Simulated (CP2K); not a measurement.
# EuS under changes of volume

One of the cells (26.424 Å³/atom); the others are scaled copies at fixed shape and fractional positions:

```
CELL_PARAMETERS angstrom
4.21224 0.00000 0.00000
2.10612 3.64790 0.00000
2.10612 1.21597 3.43928
ATOMIC_POSITIONS crystal
Eu 0.00000 0.00000 0.00000
S 0.50000 0.50000 0.50000
```

| Property | Result |
| --- | --- |
| Program | CP2K 2026.2 |
| Functional | PBE |
| Potentials or basis | GTH_POTENTIALS Eu GTH-PBE-q17; POTENTIAL_UZH S GTH-PBE-q6; DZVP-MOLOPT-SR-GTH, DZVP-MOLOPT-PBE-GTH basis |
| Density cutoff | 6123 eV |
| k mesh | 8 × 8 × 8 |
| Occupations | fermi-dirac, width 0.05 eV |
| Spin | collinear spin, ferromagnetic start |
| Starting moments | [7.0, 0.0] μB |

```csv
volume (Å³/atom),energy over the lowest point (meV/atom),pressure (GPa)
24.838,36.41,5.3
25.367,21.31,3.9
25.895,10.59,2.6
26.424,3.78,1.5
26.952,0.07,0.5
27.481,0.00,-0.5
28.009,?,?
```

Problem. What does the run at 28.009 Å³/atom give?

Solution. Energy over the lowest point 2.95 meV/atom; pressure -1.3 GPa.

Worked out: A Birch-Murnaghan fit of order 3 (a polynomial in V^(-2/3)) to the other rows has its minimum at 27.26 Å³/atom with B0 = V·E''(V) = 47 GPa and B' = 3.8. It gives 2.61 meV/atom at 28.009 Å³/atom, against the run's 2.95, and -dE/dV = -1.2 GPa, against -1.3.

Energies are extrapolated to zero smearing.

Caveats: the basis of atomic orbitals isn't converged, which shifts pressures, moduli and gaps; a cell with one magnetic atom can't hold antiferromagnetic order, which such compounds often take; without U or exact exchange the f levels are misplaced, which can close gaps and shift moments and volumes.

Run times: 7 timed runs behind this (PBE single point; inputs of 2 atoms) took 3.6 to 6.4 min of wall time each (median 5.1 min), on 4 threads of Arm Neoverse V2. Launch command: `OMP_NUM_THREADS=4 cp2k.psmp -i eus_eos.inp -o eus_eos.out`. The hosts were shared with other jobs.
